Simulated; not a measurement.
Crystal: C.

```
C
1.0
     2.52210    0.00000    0.00000
    -1.26105    2.18420    0.00000
     0.00000    0.00000    8.23710
C
8
Direct
  0.66667 0.33333 0.84375
  0.33333 0.66667 0.34375
  0.66667 0.33333 0.65625
  0.33333 0.66667 0.15625
  0.00000 0.00000 0.90625
  0.00000 0.00000 0.40625
  0.00000 0.00000 0.59375
  0.00000 0.00000 0.09375
```

This is a hexagonal form of diamond, not graphite.

Base run:

| Item | Value |
| --- | --- |
| Program | unnamed code |
| Functional | PBEsol |
| Potentials or basis | all-electron LAPW, scalar-relativistic |
| Cutoff | 411 eV (chosen from the basis error) |
| Basis error allowed | 0.002 eV/atom |
| k mesh | 12 × 12 × 4 |
| Occupations | fermi-dirac, width 0.05 eV |
| Spin | no spin polarisation |

Its results: band gap on the k mesh 4.28 eV, indirect (least direct gap 5.13 eV); pressure -4.3 GPa; largest force 0.329 eV/Å.

The run is repeated on the same cell with these changes: functional from PBEsol to r2SCAN. What comes out?

Band gap on the k mesh 4.64 eV, indirect (least direct gap 5.44 eV); pressure -2.1 GPa; largest force 0.359 eV/Å.

r2SCAN gives the wider gap, since meta-GGAs in the generalised Kohn-Sham scheme recover part of the derivative discontinuity.

Wall time of the runs with 8 atoms in the input: PBEsol band structure, 8.4 s; r2SCAN band structure, 9 s. They ran on 4 threads of Intel Xeon Platinum 8488C (Sapphire Rapids). The times give a sense of scale, and aren't a controlled comparison. The hosts were shared with other jobs. The program was a development build.
